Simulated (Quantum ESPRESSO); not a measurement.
Crystal: TaSeS.

```
Ta Se S
1.0
     3.43333    0.00000    0.00000
    -1.71666    2.97335    0.00000
     0.00000    0.00000    6.39995
Ta Se S
1 1 1
Cartesian
  0.0000 0.0000 0.0678
  1.7167 0.9911 4.7610
  0.0000 1.9822 1.5712
```

The cell comes from a database or a generator and needn't be the stable form of this composition.

Base run:

- Program: Quantum ESPRESSO 7.5
- Functional: PBEsol
- Potentials or basis: GBRV 1.5 PBEsol
- Cutoff: 762 eV
- Density cutoff: 6095 eV
- k mesh: 9 × 9 × 4
- Occupations: fermi-dirac, width 0.05 eV
- Spin: no spin polarisation

Its results: band gap on the k mesh none (metal or under the smearing width); pressure -4.4 GPa; largest force 0.421 eV/Å.

The run is repeated on the same cell with these changes: functional from PBEsol to LDA; potentials or basis from GBRV 1.5 PBEsol to GBRV 1.5 LDA. What comes out?

Band gap on the k mesh none (metal or under the smearing width); pressure -6.8 GPa; largest force 0.608 eV/Å.

Caveats: spin-orbit coupling is left out, which moves the levels of the heavy elements; this functional lacks dispersion, which binds the layers, so the pressure and a relaxed spacing across them are unreliable (some runs).

Wall-clock times with 3 atoms in the input: PBEsol band structure, 78 s; LDA band structure, 93 s. They ran on 2 MPI ranks of Arm Neoverse V2. This isn't a like-for-like benchmark. The hosts were shared with other jobs, which can slow a run.
